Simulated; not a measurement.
# SiO$_{2}$: enthalpy against pressure

SiO$_{2}$, Ama2, a = 8.291 Å, b = 8.793 Å, c = 4.977 Å. This isn't the usual stable structure of the compound. The program: r2SCAN, PAW, 500 eV, Γ-centred 4×6×6 mesh on 12 atoms, Gaussian smearing 0.02 eV; no spin polarisation. Cell and atoms are relaxed at each pressure, and no other structure is tried, so the rows at high pressure may lie past a change of phase. y is the enthalpy over the state at zero pressure; there V0 = 15.121 Å³/atom. The pressures are the targets, met within 0.02 GPa.

| P (GPa) | y (eV/atom) |
| --- | --- |
| -2.0 | ? |
| 0.0 | 0.0000 |
| 2.0 | 0.1820 |
| 5.0 | 0.4351 |
| 10.0 | 0.8220 |
| 20.0 | 1.5184 |

**Question.** Fit y = c1 P + c2 P² + c3 P³ to the other rows, say what c1 and c2 mean, and predict the missing value.

**Answer.** Least squares on the rows shown. y = 0.093265 P − 0.0013486 P² + 2.4072×10⁻⁵ P³. Since dH/dP = V, c1 is V0: 0.093265 eV/GPa × 160.2 = 14.941 Å³ against 15.121; c2 = −V0/(2B0) gives B0 = 35 GPa, where a Birch–Murnaghan fit to the volumes of the same runs (not shown) gives 26 GPa: a cubic over this range folds the higher terms into c2. Above P = −c2/(3 c3) = 19 GPa the cubic's slope, the volume, would rise with pressure, so the form fails there. At P = -2.0 the fit asked for gives -0.1921 eV/atom. The run gave -0.1972 eV/atom, so the fit is 0.0051 eV/atom too high, 0.3 % of the span of the series, against an rms of 0.0004 eV/atom on the fitted rows. The row lies outside the fitted range. With a term in P⁴ added, a fit to the same known rows (none to spare) predicts -0.1960 eV/atom, so most of the miss is curvature that the known rows already hold.

Run times: 11 of the runs behind this (inputs of 12 atoms) took 53 s to 5.8 min of wall time each (median 2.1 min), on 2 threads of various AMD EPYC and Intel Xeon processors. Of these: r2SCAN cell relaxation, 1.8 min. Launch command: `dft run input.yaml --threads 2 --pin off --max-ram 5120MiB --backend cpu --events-out ev --progress --plain --runs-dir out`. The hosts were shared, so the times are rough. The program was a development build.
